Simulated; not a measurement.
# Be22Re: properties at the relaxed cell

One table from this session's results is given with a row withheld; the runs are named, their logs left out.

Computed with an electronic-structure code (DFT PBE, scalar-relativistic, plane waves, PAW, unless a step's input says otherwise).

### Starting point

The structure is cubic, space group Fd-3m (No. 227). The conventional cell has a = 11.495 Å, b = 11.495 Å, c = 11.495 Å, α = 90.00°, β = 90.00°, γ = 90.00°. Around Be (site symmetry 2mm) lie 12 Be at 2.04 to 2.27 Å. Be (site symmetry m) is surrounded by 11 Be at 2.13 to 2.45 Å and 1 Re at 2.53 Å. Be (site symmetry -3m) has 12 Be at 2.04 to 2.24 Å in its first shell of neighbours. Around Be (site symmetry -3m) lie 12 Be at 2.45 Å and 2 Re at 2.49 Å. Around Re (site symmetry -43m) lie 16 Be at 2.49 to 2.53 Å.

Structure file:

```
Be Re
1.0
     0.00000    5.74732    5.74732
     5.74732    0.00000    5.74732
     5.74732    5.74732    0.00000
Be Re
44 2
Direct
  0.36452 0.63548 0.63548
  0.80061 0.06848 0.33030
  0.80061 0.80061 0.33030
  0.44939 0.91970 0.44939
  0.62500 0.12500 0.62500
  0.88548 0.88548 0.61452
  0.88548 0.61452 0.88548
  0.44939 0.18152 0.91970
  0.61452 0.61452 0.88548
  0.12500 0.12500 0.12500
  0.33030 0.80061 0.06848
  0.80061 0.06848 0.80061
  0.36452 0.63548 0.36452
  0.91970 0.18152 0.44939
  0.63548 0.36452 0.36452
  0.80061 0.33030 0.80061
  0.06848 0.80061 0.33030
  0.61452 0.88548 0.61452
  0.44939 0.18152 0.44939
  0.91970 0.44939 0.18152
  0.44939 0.44939 0.91970
  0.62500 0.62500 0.12500
  0.33030 0.06848 0.80061
  0.06848 0.80061 0.80061
  0.44939 0.44939 0.18152
  0.12500 0.62500 0.12500
  0.18152 0.44939 0.44939
  0.88548 0.61452 0.61452
  0.80061 0.33030 0.06848
  0.63548 0.36452 0.63548
  0.12500 0.12500 0.62500
  0.61452 0.88548 0.88548
  0.44939 0.91970 0.18152
  0.91970 0.44939 0.44939
  0.33030 0.80061 0.80061
  0.06848 0.33030 0.80061
  0.18152 0.44939 0.91970
  0.12500 0.62500 0.62500
  0.18152 0.91970 0.44939
  0.63548 0.63548 0.36452
  0.80061 0.80061 0.06848
  0.62500 0.62500 0.62500
  0.36452 0.36452 0.63548
  0.62500 0.12500 0.12500
  0.00000 0.00000 0.00000
  0.25000 0.25000 0.25000
```

It goes back to an entry of the Materials Project, which need not be the stable form.

This cell was relaxed beforehand with the same method: volume 8.25 Å³/atom, gap on the mesh none (metal).

The first run:

File input.yaml:

```yaml
crystal:
  lattice:
    - [0.0, 5.6892669333, 5.6892669333]
    - [5.6892669333, 0.0, 5.6892669333]
    - [5.6892669333, 5.6892669333, 0.0]
  atoms:
    - { symbol: Be, position: [0.3645241964, 0.6354758036, 0.6354758036] }
    - { symbol: Be, position: [0.8006103045, 0.0684758183, 0.3303035726] }
    - { symbol: Be, position: [0.8006103045, 0.8006103045, 0.3303035726] }
    - { symbol: Be, position: [0.4493896955, 0.9196964274, 0.4493896955] }
    - { symbol: Be, position: [0.625, 0.125, 0.625] }
    - { symbol: Be, position: [0.8854758036, 0.8854758036, 0.6145241964] }
    - { symbol: Be, position: [0.8854758036, 0.6145241964, 0.8854758036] }
    - { symbol: Be, position: [0.4493896955, 0.1815241817, 0.9196964274] }
    - { symbol: Be, position: [0.6145241964, 0.6145241964, 0.8854758036] }
    - { symbol: Be, position: [0.125, 0.125, 0.125] }
    - { symbol: Be, position: [0.3303035726, 0.8006103045, 0.0684758183] }
    - { symbol: Be, position: [0.8006103045, 0.0684758183, 0.8006103045] }
    - { symbol: Be, position: [0.3645241964, 0.6354758036, 0.3645241964] }
    - { symbol: Be, position: [0.9196964274, 0.1815241817, 0.4493896955] }
    - { symbol: Be, position: [0.6354758036, 0.3645241964, 0.3645241964] }
    - { symbol: Be, position: [0.8006103045, 0.3303035726, 0.8006103045] }
    - { symbol: Be, position: [0.0684758183, 0.8006103045, 0.3303035726] }
    - { symbol: Be, position: [0.6145241964, 0.8854758036, 0.6145241964] }
    - { symbol: Be, position: [0.4493896955, 0.1815241817, 0.4493896955] }
    - { symbol: Be, position: [0.9196964274, 0.4493896955, 0.1815241817] }
    - { symbol: Be, position: [0.4493896955, 0.4493896955, 0.9196964274] }
    - { symbol: Be, position: [0.625, 0.625, 0.125] }
    - { symbol: Be, position: [0.3303035726, 0.0684758183, 0.8006103045] }
    - { symbol: Be, position: [0.0684758183, 0.8006103045, 0.8006103045] }
    - { symbol: Be, position: [0.4493896955, 0.4493896955, 0.1815241817] }
    - { symbol: Be, position: [0.125, 0.625, 0.125] }
    - { symbol: Be, position: [0.1815241817, 0.4493896955, 0.4493896955] }
    - { symbol: Be, position: [0.8854758036, 0.6145241964, 0.6145241964] }
    - { symbol: Be, position: [0.8006103045, 0.3303035726, 0.0684758183] }
    - { symbol: Be, position: [0.6354758036, 0.3645241964, 0.6354758036] }
    - { symbol: Be, position: [0.125, 0.125, 0.625] }
    - { symbol: Be, position: [0.6145241964, 0.8854758036, 0.8854758036] }
    - { symbol: Be, position: [0.4493896955, 0.9196964274, 0.1815241817] }
    - { symbol: Be, position: [0.9196964274, 0.4493896955, 0.4493896955] }
    - { symbol: Be, position: [0.3303035726, 0.8006103045, 0.8006103045] }
    - { symbol: Be, position: [0.0684758183, 0.3303035726, 0.8006103045] }
    - { symbol: Be, position: [0.1815241817, 0.4493896955, 0.9196964274] }
    - { symbol: Be, position: [0.125, 0.625, 0.625] }
    - { symbol: Be, position: [0.1815241817, 0.9196964274, 0.4493896955] }
    - { symbol: Be, position: [0.6354758036, 0.6354758036, 0.3645241964] }
    - { symbol: Be, position: [0.8006103045, 0.8006103045, 0.0684758183] }
    - { symbol: Be, position: [0.625, 0.625, 0.625] }
    - { symbol: Be, position: [0.3645241964, 0.3645241964, 0.6354758036] }
    - { symbol: Be, position: [0.625, 0.125, 0.125] }
    - { symbol: Re, position: [0.0, 0.0, 0.0] }
    - { symbol: Re, position: [0.25, 0.25, 0.25] }
basis:
  ecutwfc: 420
kpoints:
  mp_grid: { grid: [6, 6, 6] }
hamiltonian:
  xc: pbe
scf:
  occupations: { method: gaussian, width: 0.1 }
output:
  forces: true
  stress: true
  eigenvalues: true
  write_density: true
  write_potential: true
  elf: true
  volumetric_format: npy
relax:
  adjacent_minimum: "off"
  f_tol: 0.01
  max_steps: 30
```

Launch:

```console
dft run input.yaml --threads 8 --pin off --max-ram 22528MiB --backend cpu --events-out ev --progress --plain --runs-dir out
```

Among the steps run: Volume × 0.97; The cell scaled to 1.03 of its volume; Point at V/V0 = 0.94; The cell scaled to 1.06 of its volume; The cell scaled to 0.91 of its volume; Point at V/V0 = 1.10; Volume × 0.88.

One table of the session follows, with a row left open; its other results are not shown here.

It belongs to the step «Fit of the equation of state». 

```
volume (Å³/atom)  energy above the lowest point (meV/atom)  pressure (GPa)
           7.264                                      61.6           21.94
           7.511                                      33.0           15.28
           7.759                                      14.0            9.47
           8.006                                         ?               ?
           8.254                                       0.0            0.00
           8.502                                       3.0           -3.86
           8.749                                      11.7           -7.24
           9.080                                      30.7          -11.09
```

Estimate the missing values for volume (Å³/atom) = 8.006.

Worked estimate for «energy above the lowest point (meV/atom)». A straight line through the neighbours (7.759, 14.0) and (8.254, 0.0) gives 14.0 + (0.0 − 14.0) × (8.006 − 7.759) / (8.254 − 7.759) = 7.0; a parabola fitted to 4 rows on both sides gives 3.4.

As computed: energy above the lowest point (meV/atom): 3.3; pressure (GPa): 4.42. In «energy above the lowest point (meV/atom)» the line misses by +3.7 and the parabola by +0.1.

Limits of these values: Warnings in the runs' records: stress scf threshold loose.

Wall-clock times with 46 atoms in the input, where recorded: PBE cell relaxation, 40 s on 8 threads of Arm Neoverse V2; PBE relaxation (7 runs), 42 to 64 s each on 8 threads of AMD EPYC (Zen 3). This isn't a like-for-like benchmark. The hosts were shared with other jobs. The program was a development build.
